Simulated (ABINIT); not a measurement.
The system is MnO.

```
Mn O
1.0
     0.00000    2.22391    2.22391
     2.22391    0.00000    2.22391
     2.22391    2.22391    0.00000
Mn O
1 1
Direct
  0.00000 0.00000 0.00000
  0.50000 0.50000 0.50000
```

The cell is a database's computed one.

| Property | Result |
| --- | --- |
| Program | ABINIT 10.8.3 (patched build) |
| Task | relaxation of cell and atoms |
| Functional | LDA |
| Potentials or basis | PseudoDojo NC SR LDA v0.4.1 standard |
| Cutoff | 1306 eV |
| k mesh | 8 × 8 × 8 |
| Occupations | fermi-dirac, width 0.05 eV |
| Spin | collinear spin, ferromagnetic start |
| Starting moments | [4.0, 0.0] μB |

At the start: pressure -16.0 GPa; volume 11.00 Å³/atom.

**Question.** Where does the relaxation end?

**Answer.** Over 7 steps the energy falls by 90.6 meV/atom and the volume is 9.31 Å³/atom (-15.4 %); space group Fm-3m (No. 225, to 0.05 Å); moment 3.99 μB per cell.

The path:
```tsv
step	energy change (eV)	largest force (eV/Å)	pressure (GPa)	volume (Å³)
1	0.0000	0.0000	-16.00	22.00
2	-0.0879	0.0000	-10.32	20.94
3	-0.1701	0.0000	-4.79	19.33
4	-0.1759	0.0000	3.98	18.18
5	-0.1811	0.0000	-0.43	18.67
6	-0.1812	0.0000	-0.05	18.62
7	-0.1812	0.0000	0.00	18.62
```

Final structure:
```cif
data_structure
_symmetry_space_group_name_H-M 'P 1'
_symmetry_Int_Tables_number 1
_cell_length_a 2.9749
_cell_length_b 2.9749
_cell_length_c 2.9749
_cell_angle_alpha 60.000
_cell_angle_beta 60.000
_cell_angle_gamma 60.000
_cell_volume 18.62
loop_
_atom_site_label
_atom_site_type_symbol
_atom_site_fract_x
_atom_site_fract_y
_atom_site_fract_z
_atom_site_occupancy
Mn1 Mn 0.00000 0.00000 0.00000 1
O1 O 0.50000 0.50000 0.50000 1
```

Caveat: the volume moved by over 15 %; a cell with one magnetic atom can't hold antiferromagnetic order, which such compounds often take.

Timing: a run of the LDA cell relaxation behind this (2 atoms in its input) needed 12 min of wall time on one thread of Arm Neoverse V2. Launch command: `abinit run.abi > log 2>&1`. The host was shared with other jobs, which can slow a run.
